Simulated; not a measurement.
## Structures of P$_{2}$Ru: which is lowest?

Plane-wave DFT with scalar-relativistic PAW potentials, cutoff 420 eV, Γ-centred meshes chosen by cell and gap, Gaussian smearing with energies taken to zero width. Every cell was relaxed (cell and atoms) in a run of its own, within the symmetry of its start. Functional: PBE.

Relaxed structures (starts from databases or built by putting these elements on another compound's sites):
A. P6_3/mmc, 6 atoms in the computed cell, a = 2.995 Å, c = 15.034 Å; sites (symmetry × multiplicity) Ru -6m2 × 2, P 3m. × 4; start: built
B. Pnnm, 6 atoms in the computed cell, a = 5.141 Å, b = 5.922 Å, c = 2.900 Å; sites (symmetry × multiplicity) P ..m × 4, Ru ..2/m × 2; start: database

Problem. Rank them by energy. Could pressure change the order?

Solution.
```tsv
structure	group	E − E(lowest) (meV/atom)	V (Å³/atom)	gap on mesh (eV)
B	Pnnm	0.0	14.71	0.52
A	P6_3/mmc	531	19.46	0.51
```

B is lowest, 531 meV/atom under A. The lowest is also the densest of these, so pressure wouldn't bring one of the others in at first order. Other structures may lie lower than all of these, and vibrations aren't counted.

Timing: of two timed runs behind this (PBE cell relaxation; inputs of 6 atoms), the shorter took 46 s of wall time and the longer 59 s, on 1 to 4 threads of Arm Neoverse N1 or Arm Neoverse V2. The hosts were shared, so the times are rough. The program was a development build.
